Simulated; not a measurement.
# SrAl2Si2: structure and electronic properties

An exercise on one series of results from a longer session: the logs are not shown, and one member is left open.

Program: an electronic-structure code. Level of theory: DFT PBEsol, scalar-relativistic, plane waves, PAW. These are calculated values, not measurements.

### Starting point

The structure is trigonal, space group P-3m1 (No. 164). The conventional cell has a = 4.190 Å, b = 4.190 Å, c = 7.439 Å, α = 90.00°, β = 90.00°, γ = 120.00°. Sr (site symmetry -3m) is surrounded by 6 Si at 3.18 Å. Al (site symmetry 3m) has 4 Si at 2.53 to 2.57 Å as nearest neighbours. Around Si (site symmetry 3m) lie 4 Al at 2.53 to 2.57 Å and 3 Sr at 3.18 Å.

As a file:

```
Sr Al Si
1.0
     4.19039    0.00000    0.00000
    -2.09519    3.62898    0.00000
     0.00000    0.00000    7.43922
Sr Al Si
1 2 2
Direct
  0.00000 0.00000 0.00000
  0.66667 0.33333 0.37590
  0.33333 0.66667 0.62410
  0.66667 0.33333 0.72194
  0.33333 0.66667 0.27806
```

Source of the structure: the Materials Project (structure only).

Set-up of the first run:

(A quick probe on a coarse mesh, which set the mesh and smearing, is not shown.)

input.yaml

```yaml
crystal:
  lattice:
    - [4.1903851104, 0.0, 0.0]
    - [-2.0951925552, 3.6289799572, 0.0]
    - [0.0, 0.0, 7.43921561]
  atoms:
    - { symbol: Sr, position: [0.0, 0.0, 0.0] }
    - { symbol: Al, position: [0.66666667, 0.33333333, 0.37590443] }
    - { symbol: Al, position: [0.33333333, 0.66666667, 0.62409557] }
    - { symbol: Si, position: [0.66666667, 0.33333333, 0.72193735] }
    - { symbol: Si, position: [0.33333333, 0.66666667, 0.27806265] }
basis:
  ecutwfc: 420
kpoints:
  mp_grid: { grid: [12, 12, 6] }
hamiltonian:
  xc: pbesol
scf:
  occupations: { method: gaussian, width: 0.1 }
output:
  forces: true
  stress: true
  eigenvalues: true
  write_density: true
  write_potential: true
  elf: true
  volumetric_format: npy
relax:
  adjacent_minimum: "off"
  f_tol: 0.005
  max_steps: 80
  cell: { stress_tol: 0.05 }
```

Command:

```console
$ dft run input.yaml --threads 2 --pin off --max-ram 5120MiB --backend cpu --events-out ev --progress --plain --runs-dir out
```

Among the steps run: Relaxing cell and atoms; The cell scaled to 0.97 of its volume; Volume × 1.03; Volume × 0.94; The cell scaled to 1.06 of its volume; Point at V/V0 = 0.91; Point at V/V0 = 1.10; The cell scaled to 0.88 of its volume.

One table of the session follows, with a row left open; its other results are not shown here.

It belongs to the step «Fit of the equation of state». 

```
volume (Å³/atom)  energy above the lowest point (meV/atom)  pressure (GPa)
          19.468                                      75.6           10.17
          20.131                                      40.1            7.02
          20.795                                      16.8            4.30
          21.459                                       3.9            1.96
          22.122                                       0.0           -0.02
          22.786                                       3.7           -1.73
          23.450                                         ?               ?
          24.334                                      36.4           -4.82
```

Estimate the missing values for volume (Å³/atom) = 23.450.

Worked estimate for «energy above the lowest point (meV/atom)». A straight line through the neighbours (22.786, 3.7) and (24.334, 36.4) gives 3.7 + (36.4 − 3.7) × (23.450 − 22.786) / (24.334 − 22.786) = 17.7; a parabola fitted to 3 rows on both sides gives 13.6.

As computed: energy above the lowest point (meV/atom): 14.0; pressure (GPa): -3.20. In «energy above the lowest point (meV/atom)» the line misses by +3.7 and the parabola by -0.4.

Wall-clock times with 5 atoms in the input, where recorded: PBEsol single point, 3.7 s; PBEsol fixed-volume relaxation (7 runs), 48 to 79 s each; PBEsol cell relaxation, 70 s. They ran on 2 threads of AMD EPYC (Zen 3). This isn't a like-for-like benchmark. The hosts were shared, and the program was a development build.
